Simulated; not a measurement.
TiTe: the effect of functional

Crystal: TiTe.

```
Te Ti
1.0
     3.84200    0.00000    0.00000
    -1.92100    3.32727    0.00000
     0.00000    0.00000    6.40300
Te Ti
2 2
Direct
  0.66667 0.33333 0.75000
  0.33333 0.66667 0.25000
  0.00000 0.00000 0.50000
  0.00000 0.00000 0.00000
```

Alike in all runs:

- Program: an electronic-structure code
- Task: band structure
- Potentials or basis: all-electron LAPW, scalar-relativistic
- Cutoff: 231 eV (chosen from the basis error)
- Basis error allowed: 0.002 eV/atom
- k mesh: 8 × 8 × 4
- Occupations: fermi-dirac, width 0.05 eV
- Spin: no spin polarisation

```tsv
functional	pressure (GPa)
PBEsol	?
LDA	0.7
r2SCAN	7.6
```

What does the run with functional PBEsol give?

Pressure 3.4 GPa.

Time and hardware: 3 timed runs behind this (inputs of 4 atoms) needed 18 to 20 s of wall time each, on 2 threads of Arm Neoverse V2. The hosts were shared, and the program was a development build.
